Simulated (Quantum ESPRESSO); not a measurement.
A calculation with Quantum ESPRESSO 7.5 of Ni3Se2 (native input, structure typed inline):

pw.in

```
&CONTROL
  calculation = 'scf'
  prefix = 'pwscf'
  outdir = './tmp'
  pseudo_dir = './pseudo'
  tprnfor = .true.
  tstress = .true.
  disk_io = 'nowf'
/
&SYSTEM
  ibrav = 0
  nat = 5
  ntyp = 2
  ecutwfc = 55
  ecutrho = 440
  nbnd = 47
  occupations = 'smearing'
  smearing = 'fd'
  degauss = 0.00367493
  nspin = 2
  starting_magnetization(1) = 0
  starting_magnetization(2) = 0.0556
/
&ELECTRONS
  conv_thr = 1d-09
  electron_maxstep = 120
  mixing_beta = 0.3
/
ATOMIC_SPECIES
Se    78.9710 Se_pbe_v1.uspp.F.UPF
Ni    58.6934 ni_pbe_v1.4.uspp.F.UPF
CELL_PARAMETERS angstrom
   3.0150907970    1.7407634833    2.4200351199
  -3.0150907970    1.7407634833    2.4200351199
   0.0000000000   -3.4815269665    2.4200351199
ATOMIC_POSITIONS crystal
Se     0.7500000000    0.7500000000    0.7500000000
Se     0.2500000000    0.2500000000    0.2500000000
Ni     0.2500000000    0.7500000000    0.5000000000
Ni     0.7500000000    0.5000000000    0.2500000000
Ni     0.5000000000    0.2500000000    0.7500000000
K_POINTS automatic
6 6 6 0 0 0
```

Potentials or basis: SSSP 1.3 efficiency PBE.

Launch:

```console
$ OMP_NUM_THREADS=1 mpirun -n 2 pw.x -nk 2 -in pw.in > pw.out
```

**Question.** Write the same calculation in another form: ASE script, structure from a POSCAR.

**Answer.** As run:

File run.py:

```python
import numpy as np
from ase.calculators.espresso import Espresso, EspressoProfile
from ase.io import read

atoms = read('POSCAR')
atoms.set_initial_magnetic_moments([0.0, 0.0, 1.0, 1.0, 1.0])

input_data = {
    'control': {'calculation': 'scf', 'prefix': 'pwscf', 'outdir': './tmp', 'tprnfor': True, 'tstress': True, 'disk_io': 'nowf'},
    'system': {'ecutwfc': 55.0, 'ecutrho': 440.0, 'nbnd': 47, 'occupations': 'smearing', 'smearing': 'fd', 'degauss': 0.00367493, 'nspin': 2},
    'electrons': {'conv_thr': 1e-09, 'electron_maxstep': 120, 'mixing_beta': 0.3},
}
pseudopotentials = {'Ni': 'ni_pbe_v1.4.uspp.F.UPF', 'Se': 'Se_pbe_v1.uspp.F.UPF'}
profile = EspressoProfile(command='mpirun -n 2 pw.x -nk 2', pseudo_dir='pseudo')
dft = Espresso(profile=profile, input_data=input_data, pseudopotentials=pseudopotentials, kpts=(6, 6, 6), koffset=(0, 0, 0))
atoms.calc = dft

print(f'energy {atoms.get_potential_energy():.8f} eV')
print('forces (eV/A)')
print(np.round(atoms.get_forces(), 6))
print('stress (eV/A^3, Voigt)')
print(np.round(atoms.get_stress(), 8))
print(f'Fermi level {dft.get_fermi_level():.4f} eV')
```

POSCAR

```
Ni3Se2
1.0
    3.0150907970      1.7407634833      2.4200351199
   -3.0150907970      1.7407634833      2.4200351199
    0.0000000000     -3.4815269665      2.4200351199
Se Ni
2 3
Direct
    0.7500000000      0.7500000000      0.7500000000
    0.2500000000      0.2500000000      0.2500000000
    0.2500000000      0.7500000000      0.5000000000
    0.7500000000      0.5000000000      0.2500000000
    0.5000000000      0.2500000000      0.7500000000
```

Potentials or basis: SSSP 1.3 efficiency PBE.

The run is started by

```bash
$ OMP_NUM_THREADS=1 python run.py
```

Both were run:

|  | native input, structure typed inline | ASE script, structure from a POSCAR |
| --- | --- | --- |
| Pressure | 1.8 GPa | 1.8 GPa |
| Largest force | 0.511 eV/Å | 0.511 eV/Å |
| Band gap on the k mesh | none (metal or under the smearing width) | none (metal or under the smearing width) |
| Net moment | 0.00 μB per cell | 0.00 μB per cell |
| Absolute moment | 0.00 μB per cell | 0.00 μB per cell |
| Valence electrons inside the program's atomic spheres | Se 3.35; Ni 16.46 | Se 3.35; Ni 16.46 |

Keys that steer only the numerical path or the files written may differ.

Caveat: the cell's inner coordinates are idealised or old, which leaves forces on the atoms.

Cost: of two timed runs behind this (PBE single point; inputs of 5 atoms), the shorter took 2.2 min of wall time and the longer 12 min, on 2 threads or MPI ranks of Arm Neoverse V1 or Intel Xeon 6975P-C (Granite Rapids). The hosts were shared with other jobs.
